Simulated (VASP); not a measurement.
# TiAs (P6_3/mmc) in VASP: a series of runs, part 7 of 8

VASP 6.6.1.

### Step 97. Equation of state, PBE, 18.19 Å³/atom

The input, INCAR:

```
  PREC = Accurate
  ENCUT = 450
  EDIFF = 1E-7
  ISMEAR = 1
  SIGMA = 0.1
  LREAL = F
  LASPH = T
  NELM = 100
  ALGO = Normal
  ISIF = 2
  LWAVE = F
  LCHARG = F
  GGA = PE
  ADDGRID = F
```

The input, KPOINTS:

```
regular mesh
0
Gamma
  13 13 7
```

The input, POSCAR:

```
TiAs
1.0
    3.7166273721      0.0000000000      0.0000000000
   -1.8583136860      3.2186937206      0.0000000000
    0.0000000000      0.0000000000      6.0833111867
As Ti
2 2
Direct
    0.3333333333      0.6666666667      0.2500000000
    0.6666666667      0.3333333333      0.7500000000
    0.0000000000      0.0000000000      0.0000000000
    0.0000000000      0.0000000000      0.5000000000
```

Command:

```console
> cat potpaw_PBE.64/As/POTCAR potpaw_PBE.64/Ti/POTCAR > POTCAR
> mpirun -np 1 vasp_std > vasp.out
```

Wall time 57 s (1 thread of Intel Xeon Platinum 8559C (Emerald Rapids), shared host); peak memory 0.22 GiB.

The run converged, but some of its settings lie outside the range that counts as converged, so its numbers aren't taken as properties of the crystal.

What came out:

| Item | Value |
| --- | --- |
| Free energy | -28.4460 eV |
| Pressure | -2.8 GPa |
| Band gap on the k mesh | none (metal or under the smearing width) |

### Step 98. Equation of state, PBE, 17.13 Å³/atom

Edit INCAR of step 97 so:

```diff
@@ -1,3 +1,3 @@
   PREC = Accurate
-  ENCUT = 450
+  ENCUT = 350
   EDIFF = 1E-7
```

The input, KPOINTS:

```
regular mesh
0
Gamma
  15 15 8
```

The input, POSCAR:

```
TiAs
1.0
    3.6430113493      0.0000000000      0.0000000000
   -1.8215056747      3.1549403748      0.0000000000
    0.0000000000      0.0000000000      5.9628177581
As Ti
2 2
Direct
    0.3333333333      0.6666666667      0.2500000000
    0.6666666667      0.3333333333      0.7500000000
    0.0000000000      0.0000000000      0.0000000000
    0.0000000000      0.0000000000      0.5000000000
```

Command:

```console
> cat potpaw_PBE.64/As/POTCAR potpaw_PBE.64/Ti/POTCAR > POTCAR
> mpirun -np 1 vasp_std > vasp.out
```

It took 53 s on 1 thread of Intel Xeon Platinum 8559C (Emerald Rapids), shared host; peak memory 0.2 GiB.

These settings aren't checked as converged: the numbers below hold their error.

Results:

* Free energy: -28.4304 eV
* Pressure: 4.6 GPa
* Band gap on the k mesh: none (metal or under the smearing width)

### Step 99. Equation of state, PBE, 18.19 Å³/atom

INCAR is that of step 98.

KPOINTS is that of step 98.

The input, POSCAR:

```
TiAs
1.0
    3.7166273721      0.0000000000      0.0000000000
   -1.8583136860      3.2186937206      0.0000000000
    0.0000000000      0.0000000000      6.0833111867
As Ti
2 2
Direct
    0.3333333333      0.6666666667      0.2500000000
    0.6666666667      0.3333333333      0.7500000000
    0.0000000000      0.0000000000      0.0000000000
    0.0000000000      0.0000000000      0.5000000000
```

Potentials or basis: VASP PAW PBE potentials, release 64 (As, Ti).

Command:

```console
> cat potpaw_PBE.64/As/POTCAR potpaw_PBE.64/Ti/POTCAR > POTCAR
> mpirun -np 1 vasp_std > vasp.out
```

It took 41 s on 1 thread of Intel Xeon Platinum 8559C (Emerald Rapids), shared host; peak memory 0.21 GiB.

These settings aren't checked as converged: the numbers below hold their error.

Results:

- Free energy: -28.4487 eV
- Pressure: -2.9 GPa
- Band gap on the k mesh: none (metal or under the smearing width)

### Step 100. Equation of state, PBE, 17.13 Å³/atom

Edit INCAR of step 99 so:

```diff
@@ -1,3 +1,3 @@
   PREC = Accurate
-  ENCUT = 350
+  ENCUT = 700
   EDIFF = 1E-7
```

The input, KPOINTS:

```
regular mesh
0
Gamma
  11 11 6
```

The input, POSCAR:

```
TiAs
1.0
    3.6430113493      0.0000000000      0.0000000000
   -1.8215056747      3.1549403748      0.0000000000
    0.0000000000      0.0000000000      5.9628177581
As Ti
2 2
Direct
    0.3333333333      0.6666666667      0.2500000000
    0.6666666667      0.3333333333      0.7500000000
    0.0000000000      0.0000000000      0.0000000000
    0.0000000000      0.0000000000      0.5000000000
```

Command:

```console
> cat potpaw_PBE.64/As/POTCAR potpaw_PBE.64/Ti/POTCAR > POTCAR
> mpirun -np 1 vasp_std > vasp.out
```

It took 76 s on 1 thread of Intel Xeon Platinum 8559C (Emerald Rapids), shared host; peak memory 0.28 GiB.

The run converged, but some of its settings lie outside the range that counts as converged, so its numbers aren't taken as properties of the crystal.

What came out:

| Quantity | Value |
| --- | --- |
| Free energy | -28.4343 eV |
| Pressure | 4.6 GPa |
| Band gap on the k mesh | none (metal or under the smearing width) |

### Step 101. Equation of state, PBE, 18.19 Å³/atom

INCAR is that of step 100.

KPOINTS is that of step 100.

The input, POSCAR:

```
TiAs
1.0
    3.7166273721      0.0000000000      0.0000000000
   -1.8583136860      3.2186937206      0.0000000000
    0.0000000000      0.0000000000      6.0833111867
As Ti
2 2
Direct
    0.3333333333      0.6666666667      0.2500000000
    0.6666666667      0.3333333333      0.7500000000
    0.0000000000      0.0000000000      0.0000000000
    0.0000000000      0.0000000000      0.5000000000
```

Command:

```console
> cat potpaw_PBE.64/As/POTCAR potpaw_PBE.64/Ti/POTCAR > POTCAR
> mpirun -np 1 vasp_std > vasp.out
```

Run time: 82 s. Hardware: 1 thread of Intel Xeon Platinum 8559C (Emerald Rapids), shared host; peak memory 0.29 GiB.

The run converged, but some of its settings lie outside the range that counts as converged, so its numbers aren't taken as properties of the crystal.

Results:

| Item | Value |
| --- | --- |
| Free energy | -28.4522 eV |
| Pressure | -2.9 GPa |
| Band gap on the k mesh | none (metal or under the smearing width) |

### Step 102. Equation of state, PBE, 17.13 Å³/atom

Edit INCAR of step 101 so:

```diff
@@ -1,3 +1,3 @@
   PREC = Accurate
-  ENCUT = 700
+  ENCUT = 450
   EDIFF = 1E-7
```

The input, KPOINTS:

```
regular mesh
0
Gamma
  15 15 8
```

The input, POSCAR:

```
TiAs
1.0
    3.6430113493      0.0000000000      0.0000000000
   -1.8215056747      3.1549403748      0.0000000000
    0.0000000000      0.0000000000      5.9628177581
As Ti
2 2
Direct
    0.3333333333      0.6666666667      0.2500000000
    0.6666666667      0.3333333333      0.7500000000
    0.0000000000      0.0000000000      0.0000000000
    0.0000000000      0.0000000000      0.5000000000
```

Potentials or basis: VASP PAW PBE potentials, release 64 (As, Ti).

Command:

```console
> cat potpaw_PBE.64/As/POTCAR potpaw_PBE.64/Ti/POTCAR > POTCAR
> mpirun -np 1 vasp_std > vasp.out
```

It took 57 s on 1 thread of Intel Xeon Platinum 8559C (Emerald Rapids), shared host; peak memory 0.24 GiB.

These settings aren't checked as converged: the numbers below hold their error.

Results:

| Item | Value |
| --- | --- |
| Free energy | -28.4305 eV |
| Pressure | 4.6 GPa |
| Band gap on the k mesh | none (metal or under the smearing width) |

### Step 103. Equation of state, PBE, 18.19 Å³/atom

INCAR is that of step 102.

KPOINTS is that of step 102.

The input, POSCAR:

```
TiAs
1.0
    3.7166273721      0.0000000000      0.0000000000
   -1.8583136860      3.2186937206      0.0000000000
    0.0000000000      0.0000000000      6.0833111867
As Ti
2 2
Direct
    0.3333333333      0.6666666667      0.2500000000
    0.6666666667      0.3333333333      0.7500000000
    0.0000000000      0.0000000000      0.0000000000
    0.0000000000      0.0000000000      0.5000000000
```

Command:

```console
> cat potpaw_PBE.64/As/POTCAR potpaw_PBE.64/Ti/POTCAR > POTCAR
> mpirun -np 1 vasp_std > vasp.out
```

It took 62 s on 1 thread of Intel Xeon Platinum 8559C (Emerald Rapids), shared host; peak memory 0.25 GiB.

The run converged, but some of its settings lie outside the range that counts as converged, so its numbers aren't taken as properties of the crystal.

What came out:

| Property | Result |
| --- | --- |
| Free energy | -28.4487 eV |
| Pressure | -2.9 GPa |
| Band gap on the k mesh | none (metal or under the smearing width) |

### Step 104. Equation of state, PBE, 17.13 Å³/atom

Edit INCAR of step 103 so:

```diff
@@ -4,3 +4,3 @@
   ISMEAR = 1
-  SIGMA = 0.1
+  SIGMA = 0.4
   LREAL = F
```

KPOINTS is that of step 103.

The input, POSCAR:

```
TiAs
1.0
    3.6430113493      0.0000000000      0.0000000000
   -1.8215056747      3.1549403748      0.0000000000
    0.0000000000      0.0000000000      5.9628177581
As Ti
2 2
Direct
    0.3333333333      0.6666666667      0.2500000000
    0.6666666667      0.3333333333      0.7500000000
    0.0000000000      0.0000000000      0.0000000000
    0.0000000000      0.0000000000      0.5000000000
```

Command:

```console
> cat potpaw_PBE.64/As/POTCAR potpaw_PBE.64/Ti/POTCAR > POTCAR
> mpirun -np 1 vasp_std > vasp.out
```

Wall time 66 s (1 thread of Intel Xeon Platinum 8559C (Emerald Rapids), shared host); peak memory 0.25 GiB.

These settings aren't checked as converged: the numbers below hold their error.

Results:

| Item | Value |
| --- | --- |
| Free energy | -28.4359 eV |
| Pressure | 4.6 GPa |
| Band gap on the k mesh | none (metal or under the smearing width) |

### Step 105. Equation of state, PBE, 18.19 Å³/atom

INCAR is that of step 104.

KPOINTS is that of step 104.

The input, POSCAR:

```
TiAs
1.0
    3.7166273721      0.0000000000      0.0000000000
   -1.8583136860      3.2186937206      0.0000000000
    0.0000000000      0.0000000000      6.0833111867
As Ti
2 2
Direct
    0.3333333333      0.6666666667      0.2500000000
    0.6666666667      0.3333333333      0.7500000000
    0.0000000000      0.0000000000      0.0000000000
    0.0000000000      0.0000000000      0.5000000000
```

Potentials or basis: VASP PAW PBE potentials, release 64 (As, Ti).

Command:

```console
> cat potpaw_PBE.64/As/POTCAR potpaw_PBE.64/Ti/POTCAR > POTCAR
> mpirun -np 1 vasp_std > vasp.out
```

Run time: 88 s. Hardware: 1 thread of Intel Xeon Platinum 8559C (Emerald Rapids), shared host; peak memory 0.25 GiB.

The run converged, but some of its settings lie outside the range that counts as converged, so its numbers aren't taken as properties of the crystal.

Results:

- Free energy: -28.4538 eV
- Pressure: -2.9 GPa
- Band gap on the k mesh: none (metal or under the smearing width)

### Step 106. Equation of state, PBE, 17.13 Å³/atom

Edit INCAR of step 105 so:

```diff
@@ -4,3 +4,3 @@
   ISMEAR = 1
-  SIGMA = 0.4
+  SIGMA = 0.2
   LREAL = F
```

KPOINTS is that of step 105.

The input, POSCAR:

```
TiAs
1.0
    3.6430113493      0.0000000000      0.0000000000
   -1.8215056747      3.1549403748      0.0000000000
    0.0000000000      0.0000000000      5.9628177581
As Ti
2 2
Direct
    0.3333333333      0.6666666667      0.2500000000
    0.6666666667      0.3333333333      0.7500000000
    0.0000000000      0.0000000000      0.0000000000
    0.0000000000      0.0000000000      0.5000000000
```

Command:

```console
> cat potpaw_PBE.64/As/POTCAR potpaw_PBE.64/Ti/POTCAR > POTCAR
> mpirun -np 1 vasp_std > vasp.out
```

It took 65 s on 1 thread of Intel Xeon Platinum 8559C (Emerald Rapids), shared host; peak memory 0.25 GiB.

These settings aren't checked as converged: the numbers below hold their error.

What came out:

```yaml
Free_energy: -28.4312 eV
Pressure: 4.6 GPa
Band_gap_on_the_k_mesh: none (metal or under the smearing width)
```

### Step 107. Equation of state, PBE, 18.19 Å³/atom

INCAR is that of step 106.

KPOINTS is that of step 106.

The input, POSCAR:

```
TiAs
1.0
    3.7166273721      0.0000000000      0.0000000000
   -1.8583136860      3.2186937206      0.0000000000
    0.0000000000      0.0000000000      6.0833111867
As Ti
2 2
Direct
    0.3333333333      0.6666666667      0.2500000000
    0.6666666667      0.3333333333      0.7500000000
    0.0000000000      0.0000000000      0.0000000000
    0.0000000000      0.0000000000      0.5000000000
```

Command:

```console
> cat potpaw_PBE.64/As/POTCAR potpaw_PBE.64/Ti/POTCAR > POTCAR
> mpirun -np 1 vasp_std > vasp.out
```

Run time: 64 s. Hardware: 1 thread of Intel Xeon Platinum 8559C (Emerald Rapids), shared host; peak memory 0.25 GiB.

The run converged, but some of its settings lie outside the range that counts as converged, so its numbers aren't taken as properties of the crystal.

Results:

| Item | Value |
| --- | --- |
| Free energy | -28.4497 eV |
| Pressure | -2.8 GPa |
| Band gap on the k mesh | none (metal or under the smearing width) |

### Step 108. Equation of state, PBE, 17.13 Å³/atom

Edit INCAR of step 107 so:

```diff
@@ -4,3 +4,3 @@
   ISMEAR = 1
-  SIGMA = 0.2
+  SIGMA = 0.05
   LREAL = F
```

KPOINTS is that of step 107.

The input, POSCAR:

```
TiAs
1.0
    3.6430113493      0.0000000000      0.0000000000
   -1.8215056747      3.1549403748      0.0000000000
    0.0000000000      0.0000000000      5.9628177581
As Ti
2 2
Direct
    0.3333333333      0.6666666667      0.2500000000
    0.6666666667      0.3333333333      0.7500000000
    0.0000000000      0.0000000000      0.0000000000
    0.0000000000      0.0000000000      0.5000000000
```

Potentials or basis: VASP PAW PBE potentials, release 64 (As, Ti).

Command:

```console
> cat potpaw_PBE.64/As/POTCAR potpaw_PBE.64/Ti/POTCAR > POTCAR
> mpirun -np 1 vasp_std > vasp.out
```

Wall time 65 s (1 thread of Intel Xeon Platinum 8559C (Emerald Rapids), shared host); peak memory 0.25 GiB.

These settings aren't checked as converged: the numbers below hold their error.

What came out:

| Property | Result |
| --- | --- |
| Free energy | -28.4315 eV |
| Pressure | 4.6 GPa |
| Band gap on the k mesh | none (metal or under the smearing width) |

### Step 109. Equation of state, PBE, 18.19 Å³/atom

INCAR is that of step 108.

KPOINTS is that of step 108.

The input, POSCAR:

```
TiAs
1.0
    3.7166273721      0.0000000000      0.0000000000
   -1.8583136860      3.2186937206      0.0000000000
    0.0000000000      0.0000000000      6.0833111867
As Ti
2 2
Direct
    0.3333333333      0.6666666667      0.2500000000
    0.6666666667      0.3333333333      0.7500000000
    0.0000000000      0.0000000000      0.0000000000
    0.0000000000      0.0000000000      0.5000000000
```

Command:

```console
> cat potpaw_PBE.64/As/POTCAR potpaw_PBE.64/Ti/POTCAR > POTCAR
> mpirun -np 1 vasp_std > vasp.out
```

It took 68 s on 1 thread of Intel Xeon Platinum 8559C (Emerald Rapids), shared host; peak memory 0.25 GiB.

These settings aren't checked as converged: the numbers below hold their error.

What came out:

```yaml
Free_energy: -28.4497 eV
Pressure: -2.9 GPa
Band_gap_on_the_k_mesh: none (metal or under the smearing width)
```

### Step 110. Equation of state, PBE, 17.13 Å³/atom

Edit INCAR of step 109 so:

```diff
@@ -4,3 +4,3 @@
   ISMEAR = 1
-  SIGMA = 0.05
+  SIGMA = 0.02
   LREAL = F
```

KPOINTS is that of step 109.

The input, POSCAR:

```
TiAs
1.0
    3.6430113493      0.0000000000      0.0000000000
   -1.8215056747      3.1549403748      0.0000000000
    0.0000000000      0.0000000000      5.9628177581
As Ti
2 2
Direct
    0.3333333333      0.6666666667      0.2500000000
    0.6666666667      0.3333333333      0.7500000000
    0.0000000000      0.0000000000      0.0000000000
    0.0000000000      0.0000000000      0.5000000000
```

Command:

```console
> cat potpaw_PBE.64/As/POTCAR potpaw_PBE.64/Ti/POTCAR > POTCAR
> mpirun -np 1 vasp_std > vasp.out
```

It took 66 s on 1 thread of Intel Xeon Platinum 8559C (Emerald Rapids), shared host; peak memory 0.24 GiB.

These settings aren't checked as converged: the numbers below hold their error.

What came out:

```yaml
Free_energy: -28.4319 eV
Pressure: 4.6 GPa
Band_gap_on_the_k_mesh: none (metal or under the smearing width)
```

### Step 111. Equation of state, PBE, 18.19 Å³/atom

INCAR is that of step 110.

KPOINTS is that of step 110.

The input, POSCAR:

```
TiAs
1.0
    3.7166273721      0.0000000000      0.0000000000
   -1.8583136860      3.2186937206      0.0000000000
    0.0000000000      0.0000000000      6.0833111867
As Ti
2 2
Direct
    0.3333333333      0.6666666667      0.2500000000
    0.6666666667      0.3333333333      0.7500000000
    0.0000000000      0.0000000000      0.0000000000
    0.0000000000      0.0000000000      0.5000000000
```

Potentials or basis: VASP PAW PBE potentials, release 64 (As, Ti).

Command:

```console
> cat potpaw_PBE.64/As/POTCAR potpaw_PBE.64/Ti/POTCAR > POTCAR
> mpirun -np 1 vasp_std > vasp.out
```

Wall time 82 s (1 thread of Intel Xeon Platinum 8559C (Emerald Rapids), shared host); peak memory 0.25 GiB.

The run converged, but some of its settings lie outside the range that counts as converged, so its numbers aren't taken as properties of the crystal.

Results:

```
Free energy            : -28.4501 eV
Pressure               : -2.9 GPa
Band gap on the k mesh : none (metal or under the smearing width)
```

### Step 112. Equation of state, PBE, 17.13 Å³/atom

Edit INCAR of step 111 so:

```diff
@@ -3,4 +3,4 @@
   EDIFF = 1E-7
-  ISMEAR = 1
-  SIGMA = 0.02
+  ISMEAR = -5
+  SIGMA = 0.1
   LREAL = F
```

KPOINTS is that of step 111.

The input, POSCAR:

```
TiAs
1.0
    3.6430113493      0.0000000000      0.0000000000
   -1.8215056747      3.1549403748      0.0000000000
    0.0000000000      0.0000000000      5.9628177581
As Ti
2 2
Direct
    0.3333333333      0.6666666667      0.2500000000
    0.6666666667      0.3333333333      0.7500000000
    0.0000000000      0.0000000000      0.0000000000
    0.0000000000      0.0000000000      0.5000000000
```

Command:

```console
> cat potpaw_PBE.64/As/POTCAR potpaw_PBE.64/Ti/POTCAR > POTCAR
> mpirun -np 1 vasp_std > vasp.out
```

It took 77 s on 1 thread of Intel Xeon Platinum 8559C (Emerald Rapids), shared host; peak memory 0.25 GiB.

These settings aren't checked as converged: the numbers below hold their error.

What came out:

- Free energy: -28.4307 eV
- Pressure: 4.6 GPa
- Band gap on the k mesh: none (metal or under the smearing width)

Caveat: tetrahedron occupations give inexact forces and stress in metals.

### Step 113. Equation of state, PBE, 18.19 Å³/atom

INCAR is that of step 112.

KPOINTS is that of step 112.

The input, POSCAR:

```
TiAs
1.0
    3.7166273721      0.0000000000      0.0000000000
   -1.8583136860      3.2186937206      0.0000000000
    0.0000000000      0.0000000000      6.0833111867
As Ti
2 2
Direct
    0.3333333333      0.6666666667      0.2500000000
    0.6666666667      0.3333333333      0.7500000000
    0.0000000000      0.0000000000      0.0000000000
    0.0000000000      0.0000000000      0.5000000000
```

Command:

```console
> cat potpaw_PBE.64/As/POTCAR potpaw_PBE.64/Ti/POTCAR > POTCAR
> mpirun -np 1 vasp_std > vasp.out
```

It took 68 s on 1 thread of Intel Xeon Platinum 8559C (Emerald Rapids), shared host; peak memory 0.26 GiB.

The run converged, but some of its settings lie outside the range that counts as converged, so its numbers aren't taken as properties of the crystal.

What came out:

```
Free energy            : -28.4488 eV
Pressure               : -2.9 GPa
Band gap on the k mesh : none (metal or under the smearing width)
```

Caveat: tetrahedron occupations give inexact forces and stress in metals.

### Step 114. Equation of state, PBE, 17.13 Å³/atom

Edit INCAR of step 113 so:

```diff
@@ -3,3 +3,3 @@
   EDIFF = 1E-7
-  ISMEAR = -5
+  ISMEAR = 0
   SIGMA = 0.1
```

KPOINTS is that of step 113.

The input, POSCAR:

```
TiAs
1.0
    3.6430113493      0.0000000000      0.0000000000
   -1.8215056747      3.1549403748      0.0000000000
    0.0000000000      0.0000000000      5.9628177581
As Ti
2 2
Direct
    0.3333333333      0.6666666667      0.2500000000
    0.6666666667      0.3333333333      0.7500000000
    0.0000000000      0.0000000000      0.0000000000
    0.0000000000      0.0000000000      0.5000000000
```

Potentials or basis: VASP PAW PBE potentials, release 64 (As, Ti).

Command:

```console
> cat potpaw_PBE.64/As/POTCAR potpaw_PBE.64/Ti/POTCAR > POTCAR
> mpirun -np 1 vasp_std > vasp.out
```

Wall time 66 s (1 thread of Intel Xeon Platinum 8559C (Emerald Rapids), shared host); peak memory 0.24 GiB.

These settings aren't checked as converged: the numbers below hold their error.

Results:

```yaml
Free_energy: -28.4386 eV
Pressure: 4.7 GPa
Band_gap_on_the_k_mesh: none (metal or under the smearing width)
```

(Continued in part 8 of 8.)
